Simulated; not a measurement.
# FeBiO3 (R3c): which magnetic order lies lowest

Which of a few magnetic orders of FeBiO3 (R3c) is lowest at one geometry?

Computed with an electronic-structure code (DFT PBE, scalar-relativistic, plane waves, PAW, unless a step's input says otherwise).

## 1. The structure to begin with

Symmetry: R3c, No. 161, trigonal system. The conventional cell has a = 5.558 Å, b = 5.558 Å, c = 13.843 Å, α = 90.00°, β = 90.00°, γ = 120.00°. Fe (site symmetry 3) has 6 O at 1.98 to 2.05 Å as nearest neighbours. Bi (site symmetry 3) has 6 O at 2.36 to 2.48 Å as nearest neighbours. O (site symmetry 1) is surrounded by 2 Fe at 1.98 to 2.05 Å and 2 Bi at 2.36 to 2.48 Å.

Structure file:

```
Fe Bi O
1.0
     2.77887    1.60438    4.61420
    -2.77887    1.60438    4.61420
     0.00000   -3.20876    4.61420
Fe Bi O
2 2 6
Direct
  0.21695 0.21695 0.21695
  0.71695 0.71695 0.71695
  0.99745 0.99745 0.99745
  0.49745 0.49745 0.49745
  0.39773 0.52797 0.94400
  0.94400 0.39773 0.52797
  0.52797 0.94400 0.39773
  0.44400 0.02797 0.89773
  0.02797 0.89773 0.44400
  0.89773 0.44400 0.02797
```

An earlier run at PBE left this cell at 12.343 Å³/atom and 0.00 GPa (6×6×6 mesh).

## 2. Antiferromagnetic, in the cell as typed

input.yaml reads:

```yaml
crystal:
  lattice:
    - [2.7788703286, 1.6043815323, 4.6141961308]
    - [-2.7788703286, 1.6043815323, 4.6141961308]
    - [0.0, -3.2087630645, 4.6141961308]
  atoms:
    - { symbol: Fe, position: [0.2169460933, 0.2169460933, 0.2169460933], spin: 5.0 }
    - { symbol: Fe, position: [0.7169460933, 0.7169460933, 0.7169460933], spin: -5.0 }
    - { symbol: Bi, position: [-0.0025484503, -0.0025484503, -0.0025484503] }
    - { symbol: Bi, position: [0.4974515497, 0.4974515497, 0.4974515497] }
    - { symbol: O, position: [0.397725802, 0.5279716896, 0.9440048655] }
    - { symbol: O, position: [0.9440048655, 0.397725802, 0.5279716896] }
    - { symbol: O, position: [0.5279716896, 0.9440048655, 0.397725802] }
    - { symbol: O, position: [0.4440048655, 0.0279716896, 0.897725802] }
    - { symbol: O, position: [0.0279716896, 0.897725802, 0.4440048655] }
    - { symbol: O, position: [0.897725802, 0.4440048655, 0.0279716896] }
basis:
  ecutwfc: 420
  ecutrho_ratio: 4
kpoints:
  mp_grid: { grid: [6, 6, 6] }
hamiltonian:
  xc: pbe
scf:
  occupations: { method: gaussian, width: 0.05 }
  lower_state_search: "off"
output:
  forces: true
  stress: true
  eigenvalues: true
  populations: true
magnetization:
  spin_polarized: true
```

Run with:

```console
$ dft run input.yaml --threads 4 --pin off --max-ram 10240MiB --backend cpu --events-out ev --progress --plain --runs-dir out
```

The program printed:

```text
Warning: RAYON_NUM_THREADS=4 ignored (pool sized by the plan → 4); use --threads N
Engine: dft, x86_64-unknown-linux-gnu
Pseudopotentials: kind: paw
Pseudopotential: Fe, paw, valence charge 16, recommended cutoff 420 eV (normal), Fe.paw
Pseudopotential: Bi, paw, valence charge 15, recommended cutoff 420 eV (normal), Bi.paw
Pseudopotential: O, paw, valence charge 6, recommended cutoff 420 eV (normal), O.paw
Functional definition: PBE
  parameter kappa = 0.804
  parameter beta = 0.06672455060314922
  exchange = pbe_x(kappa = kappa, mu = beta*pi^2/3)
  correlation = pbe_c(beta = beta)
Crystal: 10 atoms, lattice volume = 123.431 Å³
Basis set: ecut = 420 eV, 2427 PW (Γ), exchange–correlation on 80×80×80 points (8 copies of the dense FFT grid, shifted against one another)
Bands: 65, of which v1, the nominal top of the filled ones, is band 49 counted from 1 (48 counted from 0)
Symmetry: 3 space group operations
Space group: R3 (ITA 146), of the structure as read, at distance tolerance 5.0e-5 Å
Magnetic group: BNS 161.71 (UNI 1301), of the structure as read, at distance tolerance 5.0e-5 Å
k-points: 40 of 216 (time reversal used)
Non-local potential: Fe, projectors of the file, l = 0: 3, l = 1: 2, l = 2: 3, l = 3: 1
Non-local potential: Bi, projectors of the file, l = 0: 2, l = 1: 2, l = 2: 2, l = 3: 2
Non-local potential: O, projectors of the file, l = 0: 2, l = 1: 2, l = 2: 1
PAW form: soft (Blöchl's): semilocal exchange-correlation on the pseudo side does not see the compensation charge
PAW one-centre angular grid: Fe, 590 points (default); XC on 64 Gauss nodes
PAW one-centre angular grid: Bi, 590 points (default); XC on 64 Gauss nodes
PAW one-centre angular grid: O, 110 points (default); XC on 64 Gauss nodes
Initial density: superposition of atomic densities (chi_scale 0.1, normalization cell, long waves kept (reshape's long-wave potential 0.01 eV rms))
Starting moments: Σ|m| = 10 μB on 2 of 10 sites
Starting magnetic order: altermagnet, g-wave, bulk spin-momentum locking; spin-degenerate planes through Γ normal to [0 1 -1], [1 -1 0], [1 0 -1] of the run's lattice
Initial wavefunctions: pseudopotential atomic-orbital guess
Functional: x = pbe(κ = 0.804, μ = 0.2195149727645171), c = pbe(β = 0.06672455060314922)
SCF iter   1: F=—  HF=-37158.658214 eV  |F-HF|=—  |Δ(HF+E_count)|=         —  Δρ=1.53e-1 (↑1.53e-1 ↓1.53e-1)  dr2=5.80e1  dr2_m=1.41e1  M=-0.000 μB ∫|m|=5.169 μB  β_m=0.30  ethr=3.10e-3  ⟨swp⟩=5.9  Hψ=19063  notcnv=0  defer=65
preconditioner: auto → Kerker (q_TF=auto, 2.625 Å⁻¹)  [metal: Δε(μ)=0.007 eV  Ē_g=15.961 eV  σ=0.050 eV  W_gap=0.07  n_scr=32 (ndim 8)  ℏωp=30.3 eV  f_vac=0.000  D(μ)=5.43/eV (n_scr^D=58)]
spin=Collinear: Kerker preconditioning applied to the charge; magnetization (m = ρ↑ − ρ↓) channel mixes plain (no charge-response kernel on spin).
SCF iter   2: F=—  HF=-37156.853470 eV  |F-HF|=—  |Δ(HF+E_count)|=    1.80e0  Δρ=5.08e-2 (↑5.08e-2 ↓5.08e-2)  dr2=9.30e0  dr2_m=1.51e-1  M=0.000 μB ∫|m|=8.444 μB  β_m=1.00  ethr=3.10e-3  ⟨swp⟩=3.0  Hψ=11423  notcnv=0  defer=638
preconditioner: auto → Resta (q_TF=auto, 2.625 Å⁻¹)  ε∞=4.4  [insulator: Δε(μ)=1.128 eV  Ē_g=16.311 eV  σ=0.050 eV  W_gap=1.00  n_scr=32 (ndim 8)  ℏωp=30.3 eV  f_vac=0.000  D(μ)=0.00/eV (n_scr^D=0)  ε∞_Penn≈4.4]
spin=Collinear: Resta preconditioning applied to the charge; magnetization (m = ρ↑ − ρ↓) channel mixes plain (no charge-response kernel on spin).
SCF iter   3: F=—  HF=-37155.667272 eV  |F-HF|=—  |Δ(HF+E_count)|=    1.19e0  Δρ=2.44e-2 (↑2.44e-2 ↓2.44e-2)  dr2=2.11e0  dr2_m=2.92e-2  M=0.000 μB ∫|m|=8.260 μB  β_m=0.30  ethr=3.10e-3  ⟨swp⟩=2.7  Hψ=10140  notcnv=0  defer=786
SCF iter   4: F=—  HF=-37155.754750 eV  |F-HF|=—  |Δ(HF+E_count)|=   8.75e-2  Δρ=2.02e-2 (↑2.02e-2 ↓2.02e-2)  dr2=9.12e-1  dr2_m=2.09e-1  M=0.000 μB ∫|m|=7.812 μB  β_m=0.30  ethr=2.16e-3  ⟨swp⟩=3.1  Hψ=8816  notcnv=0  defer=786
SCF iter   5: F=—  HF=-37155.809710 eV  |F-HF|=—  |Δ(HF+E_count)|=   5.50e-2  Δρ=1.01e-2 (↑1.00e-2 ↓1.01e-2)  dr2=4.20e-1  dr2_m=4.11e-3  M=0.000 μB ∫|m|=8.241 μB  β_m=1.00  ethr=9.30e-4  ⟨swp⟩=3.0  Hψ=9394  notcnv=0  defer=776
SCF iter   6: F=—  HF=-37155.768413 eV  |F-HF|=—  |Δ(HF+E_count)|=   4.13e-2  Δρ=3.87e-3 (↑3.83e-3 ↓3.87e-3)  dr2=4.56e-2  dr2_m=5.98e-3  M=0.000 μB ∫|m|=8.148 μB  β_m=0.30  ethr=4.29e-4  ⟨swp⟩=2.2  Hψ=5535  notcnv=0  defer=776
SCF iter   7: F=—  HF=-37155.780444 eV  |F-HF|=—  |Δ(HF+E_count)|=   1.20e-2  Δρ=3.87e-3 (↑3.87e-3 ↓3.46e-3)  dr2=5.31e-3  dr2_m=1.32e-2  M=0.000 μB ∫|m|=8.073 μB  β_m=0.30  ethr=4.66e-5  ⟨swp⟩=2.2  Hψ=6713  notcnv=0  defer=772
SCF iter   8: F=—  HF=-37155.789666 eV  |F-HF|=—  |Δ(HF+E_count)|=   9.22e-3  Δρ=3.09e-3 (↑2.28e-3 ↓3.09e-3)  dr2=3.29e-3  dr2_m=7.41e-3  M=0.000 μB ∫|m|=8.069 μB  β_m=0.30  ethr=5.42e-6  ⟨swp⟩=2.2  Hψ=8673  notcnv=0  defer=773
SCF iter   9: F=—  HF=-37155.794221 eV  |F-HF|=—  |Δ(HF+E_count)|=   4.56e-3  Δρ=1.97e-3 (↑1.97e-3 ↓1.85e-3)  dr2=7.73e-4  dr2_m=3.96e-3  M=0.000 μB ∫|m|=8.069 μB  β_m=0.30  ethr=3.36e-6  ⟨swp⟩=2.0  Hψ=6777  notcnv=0  defer=773
SCF iter  10: F=—  HF=-37155.796460 eV  |F-HF|=—  |Δ(HF+E_count)|=   2.24e-3  Δρ=1.54e-3 (↑1.54e-3 ↓1.54e-3)  dr2=9.57e-4  dr2_m=2.50e-3  M=0.000 μB ∫|m|=8.063 μB  β_m=0.30  ethr=7.89e-7  ⟨swp⟩=1.7  Hψ=5135  notcnv=0  defer=773
[... 2 lines left out ...]
spin-set hold released at iteration 11 (site moments contracting): the magnetisation degrees of freedom join the quasi-Newton model from the next iteration; the mixer history was flushed
[... 1 line left out ...]
SCF iter  13: F=—  HF=-37155.798699 eV  |F-HF|=—  |Δ(HF+E_count)|=   7.95e-4  Δρ=6.35e-4 (↑6.35e-4 ↓4.91e-4)  dr2=1.20e-3  dr2_m=3.37e-5  M=0.000 μB ∫|m|=8.070 μB  β_m=0.49  ethr=1.34e-8  ⟨swp⟩=3.0  Hψ=12374  notcnv=0  defer=773
SCF iter  14: F=—  HF=-37155.798507 eV  |F-HF|=—  |Δ(HF+E_count)|=   1.92e-4  Δρ=1.71e-4 (↑1.71e-4 ↓2.93e-5)  dr2=4.79e-5  dr2_m=7.33e-6  M=0.000 μB ∫|m|=8.061 μB  β_m=0.54  ethr=1.34e-8  ⟨swp⟩=3.0  Hψ=9808  notcnv=0  defer=773
SCF iter  15: F=—  HF=-37155.798511 eV  |F-HF|=—  |Δ(HF+E_count)|=   3.86e-6  Δρ=1.65e-4 (↑4.01e-5 ↓1.65e-4)  dr2=5.64e-5  dr2_m=4.96e-6  M=0.000 μB ∫|m|=8.061 μB  β_m=0.54  ethr=1.34e-8  ⟨swp⟩=2.0  Hψ=8438  notcnv=0  defer=773
SCF iter  16: F=—  HF=-37155.798507 eV  |F-HF|=—  |Δ(HF+E_count)|=   4.14e-6  Δρ=1.48e-5 (↑1.06e-5 ↓1.48e-5)  dr2=2.90e-7  dr2_m=1.31e-7  M=0.000 μB ∫|m|=8.061 μB  β_m=0.59  ethr=1.34e-8  ⟨swp⟩=2.0  Hψ=7933  notcnv=0  defer=773
iter 17 met the thresholds in force, and the SCF goes on: an eigenvalue changes by 0.16 meV, over its tolerance of 0.06 meV (output.eigenvalues, Limitations)
SCF iter  17: F=-37155.798507 eV  HF=-37155.798507 eV  |F-HF|=2.18e-10  |Δ(HF+E_count)|=   2.06e-8  Δρ=3.25e-6 (↑3.00e-6 ↓3.25e-6)  dr2=1.60e-8  dr2_m=7.13e-9  M=0.000 μB ∫|m|=8.061 μB  β_m=0.66  ethr=1.02e-10  ⟨swp⟩=12.1  Hψ=24745  notcnv=0
iter 18 met the thresholds in force, and the SCF goes on: an eigenvalue changes by 0.13 meV, over its tolerance of 0.06 meV (output.eigenvalues, Limitations)
SCF iter  18: F=-37155.798507 eV  HF=-37155.798507 eV  |F-HF|=6.04e-10  |Δ(HF+E_count)|=   4.44e-9  Δρ=2.11e-6 (↑2.11e-6 ↓1.79e-6)  dr2=5.95e-9  dr2_m=2.10e-9  M=0.000 μB ∫|m|=8.061 μB  β_m=1.00  ethr=1.63e-11  ⟨swp⟩=1.9  Hψ=12619  notcnv=0
Mixer restart at iter 18: flushing history
SCF iter  19: F=-37155.798507 eV  HF=-37155.798507 eV  |F-HF|=4.83e-8  |Δ(HF+E_count)|=   9.95e-9  Δρ=3.79e-6 (↑3.79e-6 ↓3.15e-6)  dr2=4.71e-8  dr2_m=1.97e-9  M=0.000 μB ∫|m|=8.061 μB  ethr=6.07e-12  ⟨swp⟩=1.3  Hψ=13902  notcnv=0
SCF 1 converged in 19 iterations: F = -37155.798507 eV  dr2 = 4.71e-8
SCF converged after 19 iterations
an eigenvalue changed by more than its tolerance at an iteration that met the thresholds in force, so the SCF went on 2 times, its first undamped step at iteration 18: the last check found none over its tolerance
Magnetization: 0.0000 μB (49.0000 up, 49.0000 down)
Absolute magnetization: 8.0667 μB (∫|ρ↑−ρ↓|, with the PAW one-centre terms)
Spin contamination: 4.3188 ħ² per cell (⟨S²⟩ above its minimum at these occupations)
Per-site moments (μB) at R_I (Å): [(3.503850247448884, 0.8169765294947555), (-3.5038426495054082, 0.8169765294947559), (0.000513668147042597, 0.9714615780178365), (-0.000513905591195033, 0.9714615780178358), (0.034082250042395325, 0.8169765294947555), (0.034082250042395595, 0.8169765294947556), (0.03408225004239577, 0.8169765294947555), (-0.03408531936971247, 0.816976529494756), (-0.03408531936971256, 0.8169765294947559), (-0.034085319369712444, 0.8169765294947561)]
Free energy (F): -37155.798507 eV
Harris-Foulkes:  -37155.798507 eV  (|F-HF|=4.83e-8)
Internal energy: -37155.798507 eV  (E = F + TS)
E sigma→0 (E₀):  -37155.798507 eV
Fermi energy:    12.278840 eV
--- Per-component energies (eV) ---
  E_band       = -712.951965
  E_kinetic    = 2326.218228
  E_local      = -9933.240152  (includes V_loc(G=0)·N_el)
  E_nonlocal   = 1868.708768
  E_hartree    = 3779.595514
  E_xc         = -977.912210
  E_vxc        = -1152.227903  (∫ρ·V_xc dr)
  E_paw        = -25006.830248  (= ΣΔE_a)
  E_vpaw       = -1381.601901  (= ΣTr[D̂ρ^β])
  E_aug_tail   = 0.014984  (compensation charges beyond the density's cutoff)
  E_ewald      = -9212.353390
  E_smearing   = -0.000000  (= −TS)
  E_closure    = 0.000000  (closes the sum)
  Σ components = -37155.798507   (vs F -37155.798507, Δ=0.00e0)
--- Forces (eV/Å), atoms counted from 1 ---
  atom   1  Fe    -0.00000000     0.00000000     0.99153491
  atom   2  Fe     0.00000000     0.00000000     0.99159677
  atom   3  Bi     0.00000000     0.00000000     0.06338234
  atom   4  Bi    -0.00000000     0.00000000     0.06338175
  atom   5  O     -0.19666383     0.07640224    -0.35165333
  atom   6  O      0.03216564    -0.20851699    -0.35165333
  atom   7  O      0.16449820     0.13211476    -0.35165333
  atom   8  O     -0.16451751     0.13209453    -0.35163546
  atom   9  O      0.19665597     0.07642908    -0.35163546
  atom  10  O     -0.03213846    -0.20852361    -0.35163546
  max |Σ_I F_I| component: 2.94e-5 eV/Å
--- Stress (GPa, compression-positive) ---
        2.737776      -0.000001      -0.000000
        0.000001       2.737776       0.000000
       -0.000000       0.000000       3.200280
  P = ⅓ Tr σ = 2.8919 GPa (28.919 kbar)
--- Band table (eV; the first three rows and the last of 80) ---
  k-point 0 ↑: bands = ["-78.2767", "-73.8275", "-44.2997", "-44.2693", "-44.2693", "-39.9580", "-39.9324", "-39.9324", "-11.2423", "-11.2423", "-11.1865", "-11.1782", "-11.1782", "-11.1230", "-11.1230", "-11.1186", "-11.0883", "-11.0883", "-7.5911", "-5.8486", "-5.7699", "-5.7699", "-5.5322", "-5.5322", "1.2687", "2.6825", "5.1714", "5.2394", "5.2394", "6.2224", "6.3041", "6.3041", "6.4229", "6.5973", "6.5973", "8.7209", "8.7422", "8.7422", "9.1761", "9.1761", "9.6926", "9.6926", "9.7216", "10.0878", "10.1120", "10.1120", "10.5334", "11.0728", "11.0728", "12.7294", "12.7525", "12.7525", "14.9859", "14.9859", "16.4604", "16.4604", "16.8595", "17.1049", "17.2507", "17.2507", "19.3011", "20.5763", "20.8914", "20.8914", "21.9035"]
[... 3 lines left out ...]
--- Löwdin populations: 10 sites ---
  site symbol       q [e]    m [muB]
     0     Fe     14.6017     3.6706
     1     Fe     14.6017    -3.6706
     2     Bi     13.6055     0.0014
     3     Bi     13.6055    -0.0014
     4      O      6.8535     0.0472
     5      O      6.8535     0.0472
     6      O      6.8535     0.0472
     7      O      6.8535    -0.0472
     8      O      6.8535    -0.0472
     9      O      6.8535    -0.0472
  spilling = 0.004741 (of n_electrons = 98.000000)
```

Wall time 11 s (4 threads of AMD EPYC 9R05 (Zen 5), shared host); peak memory 0.84 GiB.

Read off: volume 12.343 Å³/atom, pressure 2.89 GPa, mesh gap 0.89 eV, moments in the atoms' spheres Fe 3.50, -3.50 μB.

In this order, neighbours among magnetic atoms: 0 of 6 parallel, 12 of 12 parallel (shell by shell, nearest first).

## 3. No spin polarisation

Changes to input.yaml since step 2:

```diff
@@ -6,4 +6,4 @@
   atoms:
-    - { symbol: Fe, position: [0.2169460933, 0.2169460933, 0.2169460933], spin: 5.0 }
-    - { symbol: Fe, position: [0.7169460933, 0.7169460933, 0.7169460933], spin: -5.0 }
+    - { symbol: Fe, position: [0.2169460933, 0.2169460933, 0.2169460933] }
+    - { symbol: Fe, position: [0.7169460933, 0.7169460933, 0.7169460933] }
     - { symbol: Bi, position: [-0.0025484503, -0.0025484503, -0.0025484503] }
@@ -25,3 +25,2 @@
   occupations: { method: gaussian, width: 0.05 }
-  lower_state_search: "off"
 output:
@@ -30,4 +29 @@
   eigenvalues: true
-  populations: true
-magnetization:
-  spin_polarized: true
```

Run with:

```console
$ dft run input.yaml --threads 4 --pin off --max-ram 10240MiB --backend cpu --events-out ev --progress --plain --runs-dir out
```

The program printed (excerpt; [...] marks lines left out):

```text
Warning: RAYON_NUM_THREADS=4 ignored (pool sized by the plan → 4); use --threads N
[...]
[... 5 set-up lines as earlier in the session ...]
[...]
Crystal: 10 atoms, lattice volume = 123.431 Å³
Basis set: ecut = 420 eV, 2427 PW (Γ), exchange–correlation on 80×80×80 points (8 copies of the dense FFT grid, shifted against one another)
Bands: 59, of which v1, the nominal top of the filled ones, is band 49 counted from 1 (48 counted from 0)
Symmetry: 6 space group operations
Space group: R3c (ITA 161), of the structure as read, at distance tolerance 5.0e-5 Å
k-points: 32 of 216 (time reversal used)
[...]
SCF converged after 8 iterations
Free energy (F): -37154.110397 eV
[...]
E sigma→0 (E₀):  -37154.102597 eV
Entropy (-TS):   -0.015601 eV (-1.560 meV/atom)
Fermi energy:    11.934397 eV
[...]
--- Forces (eV/Å), atoms counted from 1 ---
  atom   1  Fe    -0.00000000     0.00000000     0.33870922
  atom   2  Fe     0.00000000     0.00000000     0.33870922
  atom   3  Bi     0.00000000     0.00000000     0.16378720
  atom   4  Bi    -0.00000000     0.00000000     0.16378720
  atom   5  O     -0.08013163     0.07121996    -0.16749215
  atom   6  O     -0.02161248    -0.10500601    -0.16749215
  atom   7  O      0.10174411     0.03378605    -0.16749215
  atom   8  O     -0.10174411     0.03378605    -0.16749215
[...]
--- Stress (GPa, compression-positive) ---
       -9.760436       0.000000      -0.000000
        0.000000      -9.760436      -0.000000
        0.000000      -0.000000      -9.795011
  P = ⅓ Tr σ = -9.7720 GPa (-97.720 kbar)
--- Band table (eV; the first three rows and the last of 32) ---
[...]
```

It took 1.6 s on 4 threads of AMD EPYC 9R05 (Zen 5), shared host; peak memory 0.59 GiB.

In short: volume 12.343 Å³/atom, pressure -9.77 GPa, metallic.

## 4. Comparison

```
                                  order  above the lowest (meV/atom)  largest moment (μB)  pressure (GPa)  gap on the mesh (eV)  order kept
                          ferromagnetic                         49.9                 3.03             0.0                  0.00         yes
antiferromagnetic, in the cell as typed                          0.0                 3.50             2.9                  0.89         yes
                   no spin polarisation                        169.6                 0.00            -9.8                  0.00         yes
```

The first row is the run of the earlier session that started with parallel moments (-3715.5299 eV/atom).

The work goes on in this order: antiferromagnetic, in the cell as typed, the lowest.

(Part 1 of 2 ends here.)
